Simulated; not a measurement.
Input and command of a calculation (plane waves; scalar-relativistic PAW potentials unless the input names others):

```yaml
crystal:
  lattice:
    - [6.2279912882, -1.5418084394, 0.001051412]
    - [6.2279912882, 1.5418084394, 0.001051412]
    - [-1.3941398267, 0.0, 5.7102646689]
  atoms:
    - { symbol: Ga, position: [0.3414874776, 0.3414874776, 0.6858124944] }
    - { symbol: Ga, position: [0.6585125224, 0.6585125224, 0.3141875056] }
    - { symbol: Ga, position: [0.9100921114, 0.9100921114, 0.2053636743] }
    - { symbol: Ga, position: [0.0899078886, 0.0899078886, 0.7946363257] }
    - { symbol: O, position: [0.5039788704, 0.5039788704, 0.7432515382] }
    - { symbol: O, position: [0.4960211296, 0.4960211296, 0.2567484618] }
    - { symbol: O, position: [0.8262757813, 0.8262757813, 0.4355854737] }
    - { symbol: O, position: [0.1737242187, 0.1737242187, 0.5644145263] }
    - { symbol: O, position: [0.1633693644, 0.1633693644, 0.1091792046] }
    - { symbol: O, position: [0.8366306356, 0.8366306356, 0.8908207954] }
basis:
  ecutwfc: "520 ev"
kpoints:
  mp_grid: { grid: [10, 10, 6] }
hamiltonian:
  xc: pbe
scf:
  occupations: { method: gaussian, width: 0.02 }
  max_iter: 80
output:
  forces: true
  eigenvalues: true
  stress: true
```

```bash
dft run input.yaml --threads 4 --pin off --max-ram 10240MiB --backend cpu --events-out ev --progress --plain --runs-dir out
```

Task: What is wrong with this input?

Result: The program refuses it, because of a cutoff in the wrong unit (basis.ecutwfc: 420 → "520 ev"). With the sound run's settings it is accepted.

Abridged log:
```
Error: YAML parse error: error: line 18 column 12: unknown unit factor `ev` — a unit is read by its exact case: `eV` is a unit here, `ev` is not
  --> <input>:18:12
   |
16 |     - { symbol: O, position: [0.8366306356, 0.8366306356, 0.8908207954] }
17 | basis:
18 |   ecutwfc: "520 ev"
   |            ^ unknown unit factor `ev` — a unit is read by its exact case: `eV` is a unit here, `ev` is not
19 | kpoints:
20 |   mp_grid: { grid: [10, 10, 6] }
   |
```